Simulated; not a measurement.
**SrTl: levels with and without spin–orbit coupling**

```
Sr Tl
1.0
     4.03200    0.00000    0.00000
     0.00000    4.03200    0.00000
     0.00000    0.00000    4.03200
Sr Tl
1 1
Direct
  0.00000 0.00000 0.00000
  0.50000 0.50000 0.50000
```

Atoms are numbered in the order listed.

The cell is COD entry 1540774, as deposited and not checked against the literature; nothing was relaxed. It is an old determination, and later ones may differ.

All numbers are computed: DFT, PBE, all-electron LAPW, scalar-relativistic; DFT, PBE, all-electron LAPW, Dirac equation with spin-orbit coupling.

Sampling and basis: a Γ-centred 8×8×8 k mesh, Fermi–Dirac smearing of 0.05 eV, basis error target 0.5 meV/atom, no spin polarisation.

Levels between -8 and 4 eV, each run counted from its own valence-band top where it has a gap, else its Fermi level. Scalar levels are listed once for both spins; with the coupling every spinor state is counted. Levels near the edges of the range can cross them.

(1) At Γ (0.000, 0.000, 0.000) the scalar-relativistic levels are -7.88, 1.25 (×2), 2.89 (×3). What are they with spin–orbit coupling?

(2) At X (0.000, 0.500, 0.000) the scalar-relativistic levels are -6.36, -2.97, 1.62, 1.64 (×2). What are they with spin–orbit coupling?

(3) At M (0.500, 0.500, 0.000) the scalar-relativistic levels are -5.94, -0.82 (×2), 0.98, 3.73 (×2). What are they with spin–orbit coupling?

## Answers

(1) -7.81 (×2), 1.25 (×4), 1.80 (×2), 3.35 (×4).

(2) -6.28 (×2), -3.00 (×2), 1.31 (×2), 1.62 (×2), 1.87 (×2).

(3) -5.86 (×2), -1.17 (×2), -0.58 (×2), 1.00 (×2), 3.72 (×2), 3.74 (×2).

Timing: of two timed runs behind this (inputs of 2 atoms), the shorter took 41 s of wall time and the longer 3.4 min, on one thread of Arm Neoverse V1 or Intel Xeon Platinum 8175M (Skylake/Cascade Lake). Launch command: `dft run input.yaml --threads 1 --pin off --max-ram 2048MiB --backend cpu --events-out ev --progress --plain --runs-dir out`. The hosts were shared, so the times are rough. The program was a development build.
